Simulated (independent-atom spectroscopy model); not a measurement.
**KCu4Se3: what X-rays and electrons would show**

What would one expect for KCu4Se3? Wanted: its attenuation of X-rays, its photoelectron survey, its electron mean free paths and its fluorescence spectrum.

Method: independent atoms, textbook formulas over atomic cross sections; no chemical shifts or fine structure; level and line energies, yields and scattering factors come from tables; computed with independent-atom spectroscopy model, version 2.

## (1) Composition and density

| Quantity | Value |
| --- | --- |
| formula | KCu4Se3 |
| density | 5.608 g/cm³ (from a measured cell) |
| molar mass | 530.20 g/mol |
| atoms per volume | 51.0 per nm³ |

```tsv
element	atoms (%)	mass (%)
K	12.5	7.4
Cu	50.0	47.9
Se	37.5	44.7
```

## (2) Attenuation of hard X-rays

Model: mass attenuation by the mixture rule over the Elam, Ravel and Sieber tables (photoabsorption, coherent and incoherent scattering); narrow-beam half-value layer.

Settings:

```json
{
  "elements": ["K", "Cu", "Se"],
  "counts": [1, 4, 3],
  "density": 5.608,
  "photon_energy": [8.59, 15, 20, 24.4, 80, 100, 122.1, 511, 661.7]
}
```

Units: density in g/cm³, photon_energy in keV.

Result record (digits trimmed):

```text
status: converged
mass_attenuation [cm^2/g]: [59.466, 83.491, 38.54, 22.359, 0.87689, 0.51761, 0.34195, 0.081809, 0.071551]
half_value_layer [mm]: [0.020785, 0.014804, 0.032071, 0.055278, 1.4095, 2.3879, 3.6145, 15.108, 17.274]
photo_share [%]: [96.827, 98.771, 98.067, 97.326, 77.584, 67.032, 55.423, 3.694, 2.2283]
coherent_share [%]: [3.0593, 1.1166, 1.6569, 2.1668, 8.0073, 9.1553, 9.66, 2.6017, 1.785]
incoherent_share [%]: [0.11372, 0.11282, 0.2757, 0.50692, 14.409, 23.813, 34.917, 93.704, 95.987]
```

With the share that passes 1 mm:

```tsv
energy (keV)	μ/ρ (cm²/g)	μ (1/cm)	half-value layer (mm)	through 1 mm
8.590	59.5	333	0.0208	< 1e-13
15.00	83.5	468	0.0148	< 1e-13
20.00	38.5	216	0.0321	4.1e-10
24.40	22.4	125	0.0553	3.6e-06
80.00	0.877	4.92	1.41	0.61
100.0	0.518	2.90	2.39	0.75
122.1	0.342	1.92	3.61	0.83
511.0	0.0818	0.459	15.1	0.96
661.7	0.0716	0.401	17.3	0.96
```

## (3) XPS survey

Model: photoelectron survey: area = atoms x Dirac-Hartree-Slater cross section x dipole angular factor (unpolarised) x TPP-2M path with the stated gap; tabulated elemental binding energies, no chemical shifts, flat transmission; full shells over 14 eV, above 150 eV kinetic energy and 1 percent.

Settings:

```json
{
  "elements": ["K", "Cu", "Se"],
  "counts": [1, 4, 3],
  "density": 5.608,
  "photon_energy": 9251.7,
  "source_analyser_angle": 45,
  "valence_electrons": 63,
  "tpp_gap_parameter": 0.0
}
```

Units: density in g/cm³, photon_energy in eV, source_analyser_angle in degrees, tpp_gap_parameter in eV.

Result record (digits trimmed):

```text
status: converged
peak_element: ["Cu", "Cu", "Cu", "Se", "Se", "Se", "K", "K", "K", "Cu", "Cu", "Cu", "Se", "Se", "Se", "K", "Cu"]
peak_orbital: ["3p3/2", "3p1/2", "3s", "3p3/2", "3p1/2", "3s", "2p3/2", "2p1/2", "2s", "2p3/2", "2p1/2", "2s", "2p3/2", "2p1/2", "2s", "1s", "1s"]
peak_binding [eV]: [75.1, 77.3, 122.5, 160.7, 166.5, 229.6, 294.6, 297.3, 378.6, 932.7, 952.3, 1096.7, 1433.9, 1474.3, 1652.0, 3608.4, 8979.0]
peak_area [% of strongest]: [7.2376, 3.9665, 13.843, 12.982, 7.2321, 18.146, 1.3192, 0.69525, 5.3306, 51.619, 28.15, 87.255, 81.103, 44.983, 100.0, 52.448, 90.191]
```

With kinetic energies (work function left out):

```tsv
peak	binding (eV)	kinetic (eV)	area (%)
Cu 3p3/2	75.1	9176.6	7.24
Cu 3p1/2	77.3	9174.4	3.97
Cu 3s	122.5	9129.2	13.8
Se 3p3/2	160.7	9091.0	13.0
Se 3p1/2	166.5	9085.2	7.23
Se 3s	229.6	9022.1	18.1
K 2p3/2	294.6	8957.1	1.32
K 2p1/2	297.3	8954.4	0.695
K 2s	378.6	8873.1	5.33
Cu 2p3/2	932.7	8319.0	51.6
Cu 2p1/2	952.3	8299.4	28.2
Cu 2s	1096.7	8155.0	87.3
Se 2p3/2	1433.9	7817.8	81.1
Se 2p1/2	1474.3	7777.4	45.0
Se 2s	1652.0	7599.7	100
K 1s	3608.4	5643.3	52.4
Cu 1s	8979.0	272.7	90.2
```

Spectrum (XPS); heights are relative areas.

```
Cu 3p3/2 75.10      7.24 ##
Cu 3p1/2 77.30      3.97 #
   Cu 3s 122.5      13.8 ####
Se 3p3/2 160.7      13.0 ####
Se 3p1/2 166.5      7.23 ##
   Se 3s 229.6      18.1 ######
 K 2p3/2 294.6      1.32 
 K 2p1/2 297.3     0.695 
    K 2s 378.6      5.33 ##
Cu 2p3/2 932.7      51.6 #################
Cu 2p1/2 952.3      28.2 #########
    Cu 2s 1097      87.3 ############################
 Se 2p3/2 1434      81.1 ##########################
 Se 2p1/2 1474      45.0 ##############
    Se 2s 1652       100 ################################
     K 1s 3608      52.4 #################
    Cu 1s 8979      90.2 #############################
```
(% of the strongest)

## (4) How far electrons travel

Model: electron mean free paths: inelastic by TPP-2M with the stated gap parameter, elastic and transport from Dirac partial-wave cross sections of free atoms, attenuation length as the inelastic path times 1 - 0.738 albedo.

Settings:

```json
{
  "elements": ["K", "Cu", "Se"],
  "counts": [1, 4, 3],
  "density": 5.608,
  "electron_energy": [200.0, 418.0, 500.0, 700.0, 1000.0, 1400.0, 4210.0, 10000.0],
  "valence_electrons": 63,
  "tpp_gap_parameter": 0.0
}
```

Units: density in g/cm³, electron_energy in eV, tpp_gap_parameter in eV.

Result record (digits trimmed):

```text
status: converged
inelastic [nm]: [0.6493, 1.0105, 1.1411, 1.4486, 1.8873, 2.443, 5.9189, 12.223]
elastic [nm]: [0.5507, 0.76413, 0.83346, 0.99361, 1.2051, 1.4548, 2.8317, 5.0996]
transport [nm]: [1.2689, 2.2314, 2.6314, 3.8272, 5.9268, 9.248, 45.467, 176.61]
albedo: [0.33849, 0.31169, 0.30249, 0.27458, 0.24153, 0.20896, 0.11519, 0.064728]
attenuation_length [nm]: [0.4871, 0.77804, 0.88639, 1.1551, 1.5509, 2.0662, 5.4158, 11.639]
plasmon_energy [eV]: 23.511
```

```tsv
energy (eV)	inelastic (nm)	elastic (nm)	transport (nm)	3 × attenuation length (nm)
200.0	0.649	0.551	1.27	1.46
418.0	1.01	0.764	2.23	2.33
500.0	1.14	0.833	2.63	2.66
700.0	1.45	0.994	3.83	3.47
1000	1.89	1.21	5.93	4.65
1400	2.44	1.45	9.25	6.20
4210	5.92	2.83	45.5	16.2
10000	12.2	5.10	177	34.9
```

## (5) XRF spectrum

Model: primary fluorescence of a thick sample under monochromatic X-rays (Sherman equation, cascade cross sections of xraylib); no secondary enhancement or detector response; lines over 1 keV and 0.3 percent, close pairs merged; depth is the 1/e depth of the way in and out.

Settings:

```json
{
  "elements": ["K", "Cu", "Se"],
  "counts": [1, 4, 3],
  "density": 5.608,
  "photon_energy": 30.0,
  "incidence_angle": 60,
  "take_off_angle": 40
}
```

Units: density in g/cm³, photon_energy in keV, incidence_angle in degrees, take_off_angle in degrees.

Result record (digits trimmed):

```text
status: converged
line_element: ["Cu", "Cu", "Se", "Se", "Se"]
line_name: ["Ka1+2", "Kb1+3", "Ka1+2", "Kb1+3", "Kb2"]
line_energy [keV]: [8.0411, 8.9053, 11.208, 12.494, 12.652]
line_intensity [% of strongest]: [74.329, 12.686, 100.0, 19.451, 1.1004]
line_depth [um]: [14.214, 18.125, 10.831, 14.045, 14.474]
```

Spectrum (XRF); heights are relative areas.

```
Cu Kα1+2 8.041      74.3 ########################
Cu Kβ1+3 8.905      12.7 ####
Se Kα1+2 11.21       100 ################################
Se Kβ1+3 12.49      19.5 ######
  Se Kβ2 12.65      1.10
```
(% of the strongest)

## (6) Summary of results

```
                               quantity                value
half-value layer at 8.590 and 661.7 keV   0.0208 and 17.3 mm
           strongest photoelectron peak       Se 2s, 1652 eV
              inelastic path at 1000 eV              1.89 nm
               attenuation length there              1.55 nm
           free-electron plasmon energy              23.5 eV
            strongest fluorescence line  Se Kα1+2, 11.21 keV
                     depth of that line              10.8 μm
```

Compton scattering overtakes photoabsorption between 122.1 and 511.0 keV. μ/ρ rises across an edge between 8.59 and 15 keV. The strongest feature of the survey is Se 2s at 1652 eV. With 50 % of the atoms, Cu carries 47 % of the listed signal. Cu 1s follows closely at 90 %. At this photon energy non-dipole terms, left out here, change the areas. At 1000 eV, 95 % of a signal at normal exit comes from the top 4.7 nm (three attenuation lengths). Above that the inelastic path grows about as energy to the power 0.81. With the gap parameter at zero the paths are too short if the compound is an insulator. The strongest feature of the fluorescence is Se Kα1+2 at 11.21 keV. With 38 % of the atoms, Se carries 58 % of the listed signal. K shows nothing within the model's range and threshold. Bonding is absent from the model, so shifts and fine structure near edges are missing.
